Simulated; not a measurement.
InGaAs2 under strain

Computed with an electronic-structure code, DFT r2SCAN, scalar-relativistic, plane waves, PAW. (500 eV cutoff, 8×8×6 k-mesh, Gaussian smearing of 0.01 eV, no spin polarisation)

Starting point, cell and atoms relaxed:

```
In Ga As
1.0
     4.15328    0.00000    0.00000
     0.00000    4.15328    0.00000
     0.00000    0.00000    5.92230
In Ga As
1 1 2
Direct
  0.00000 0.00000 0.50000
  0.50000 0.50000 0.00000
  0.50000 0.00000 0.76989
  0.00000 0.50000 0.23011
```

Deformation: shear that moves c along a by the strain times its height over the a-b plane, the cell held and the atoms relaxed, all within the symmetry that the strain leaves. Energies are extrapolated to zero smearing. Stress is positive in compression, on the Cartesian axes of the cell above. Gaps are generalised Kohn–Sham gaps over the whole zone.

```json
{"strain (%)": "+0.0", "ΔE (meV/atom)": "0.0", "a (Å)": "4.153", "b (Å)": "4.153", "c (Å)": "5.922", "σxx (GPa)": "-0.03", "σyy (GPa)": "-0.03", "σzz (GPa)": "-0.02", "σyz (GPa)": "0.00", "σxz (GPa)": "0.00", "σxy (GPa)": "0.00", "gap (eV)": "0.30"}
{"strain (%)": "+1.0", "ΔE (meV/atom)": "0.4", "a (Å)": "4.153", "b (Å)": "4.153", "c (Å)": "5.923", "σxx (GPa)": "-0.03", "σyy (GPa)": "-0.03", "σzz (GPa)": "-0.02", "σyz (GPa)": "0.00", "σxz (GPa)": "-0.46", "σxy (GPa)": "0.00", "gap (eV)": "0.29"}
{"strain (%)": "+2.0", "ΔE (meV/atom)": "1.5", "a (Å)": "4.153", "b (Å)": "4.153", "c (Å)": "5.923", "σxx (GPa)": "-0.05", "σyy (GPa)": "-0.02", "σzz (GPa)": "0.00", "σyz (GPa)": "0.00", "σxz (GPa)": "-0.93", "σxy (GPa)": "0.00", "gap (eV)": "0.28"}
```

Time and hardware: 6 of the runs behind this (inputs of 4 atoms) needed 36 s to 9.5 min of wall time each (median 4.7 min), on one thread of Intel Xeon Platinum 8375C (Ice Lake) or Intel Xeon at 2.5 GHz (Skylake/Cascade Lake). Among them: r2SCAN single point, 36 s; r2SCAN relaxation (2 runs), 9.4 to 9.5 min each. Each time covers all that its run computed. The hosts were shared, so the times are rough. The program was a development build.
